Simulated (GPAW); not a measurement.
Crystal: Ge.

```xyz
2
Lattice="-2.4959 2.6509 1.4369 2.4959 -2.6509 1.4369 2.4959 2.6509 -1.4369" Properties=species:S:1:pos:R:3 pbc="T T T"
Ge    0.0000    1.3254    0.1841
Ge    2.4959    1.3254    1.2529
```

This isn't the form of Ge at room conditions, which is diamond.

| Property | Result |
| --- | --- |
| Program | GPAW 26.7.0 |
| Task | relaxation of cell and atoms |
| Functional | revPBE |
| Dispersion | D3(op) |
| Potentials or basis | the program's PAW data sets (release 1.2.1) made for this functional |
| Cutoff | 600 eV |
| Basis | pw |
| k mesh | 8 × 8 × 8 |
| Occupations | fermi-dirac, width 0.05 eV |
| Spin | no spin polarisation |

At the start: pressure -2.6 GPa; volume 19.01 Å³/atom.

**Question.** How do energy, volume and symmetry change on relaxing?

**Answer.** Over 6 steps the energy falls by 6.7 meV/atom and the volume is 18.36 Å³/atom (-3.5 %); space group Imma (No. 74, to 0.05 Å).

Step by step:
```csv
step,energy change (eV),largest force (eV/Å),pressure (GPa),volume (Å³)
1,0.0000,0.0177,-2.60,38.03
2,-0.0039,0.0182,-2.16,37.78
3,-0.0126,0.0198,0.22,36.55
4,-0.0127,0.0193,0.12,36.60
5,-0.0133,0.0157,-0.13,36.72
6,-0.0134,0.0131,-0.10,36.72
```

Final structure:
```xyz
2
Lattice="-2.4490 2.6127 1.4346 2.4490 -2.6127 1.4346 2.4490 2.6127 -1.4346" Properties=species:S:1:pos:R:3 pbc="T T T"
Ge    0.0000    1.3064    0.1888
Ge    2.4490    1.3064    1.2457
```

Caveat: the real-space grid changes only in steps as the cell moves; pairwise dispersion overbinds metals, which lowers pressure and volume.

Time and hardware: the GPAW run behind this (2 atoms in its input) took 3.1 min on one thread of Arm Neoverse V2. The host was shared with other jobs, which can slow a run.
